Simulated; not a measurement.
CsBrF₆ (started from an entry of an open crystallographic database), relaxed with r2SCAN. Space group R-3 (No. 148), trigonal; conventional cell a = 7.874 Å, c = 7.996 Å, 17.89 Å³ an atom. Cs is surrounded by 12 F at 3.13–3.27 Å; Br is surrounded by 6 F at 1.88 Å; F is surrounded by 1 Br at 1.88 Å and 2 Cs at 3.13–3.27 Å.

```cif
data_structure
_symmetry_space_group_name_H-M 'R-3:H'
_symmetry_Int_Tables_number 148
_cell_length_a 7.8742
_cell_length_b 7.8742
_cell_length_c 7.9957
_cell_angle_alpha 90.000
_cell_angle_beta 90.000
_cell_angle_gamma 120.000
_cell_volume 429.34
loop_
_atom_site_label
_atom_site_type_symbol
_atom_site_symmetry_multiplicity
_atom_site_Wyckoff_symbol
_atom_site_fract_x
_atom_site_fract_y
_atom_site_fract_z
_atom_site_occupancy
Cs1 Cs 3 b 0.00000 0.00000 0.50000 1
Br1 Br 3 a 0.00000 0.00000 0.00000 1
F1 F 18 f 0.54741 0.82919 0.52878 1
```

The questions ask for values computed with a PAW code on this geometry. (Simulation; no magnetic order is allowed.)

Given (6×6×6 mesh): The PBE gap is direct at L: 4.10 eV.

Q: Estimate the gap with LDA on 6×6×6.

A: With LDA the gap is 4.07 eV and direct, at L. The gap differs by -0.03 eV from PBE's.

Q: What does DDH-PBE0 give for the gap (4×4×4 mesh)?

A: The DDH-PBE0 gap is direct at L: 7.32 eV. The share of exact exchange is 0.412. The gap differs by +3.22 eV from PBE's.

Q: Estimate the gap with PBE0 on 4×4×4.

A: With PBE0 the gap is 6.02 eV and direct, at L. The gap differs by +1.92 eV from PBE's.

Q: Estimate the gap with Hartree-Fock on 4×4×4.

A: Hartree-Fock gives a direct gap of 12.41 eV at L. The gap differs by +8.31 eV from PBE's.

Q: What are ε∞ and the Born charges with PBE?

A: The clamped-ion dielectric constant comes out as 2.41 along x and y, 2.47 along z. Born charges, averaged over directions: Cs +1.42, Br +4.42, F -0.97 e.

Q: How do the levels compare, in gap and in cost?

A: r2SCAN covers 20 % of the step from PBE to HSE06, while HSE06 needs about 13 times r2SCAN's cost (on a coarser mesh). All these functionals give a gap of the same kind, direct.

The meshes of the hybrids are coarse, so their gaps aren't converged to the digits shown.

Time and hardware: 11 timed runs behind this (inputs of 8 atoms) needed 6.6 s to 3.5 min of wall time each (median 55 s), on 4 threads of Intel Xeon Platinum 8259CL (Skylake/Cascade Lake). For example: LDA single point, 6.6 s; PBE band structure, 7.4 s; r2SCAN single point, 13 s; r2SCAN relaxation, 65 s; HSE06 single point, 3 min; PBE0 single point, 3.1 min. Launch command: `dft run input.yaml --threads 4 --pin off --max-ram 7372MiB --backend cpu --events-out ev --progress --plain --runs-dir out`. Each time covers all that its run computed. The hosts were shared, so the times are rough. The program was a development build.
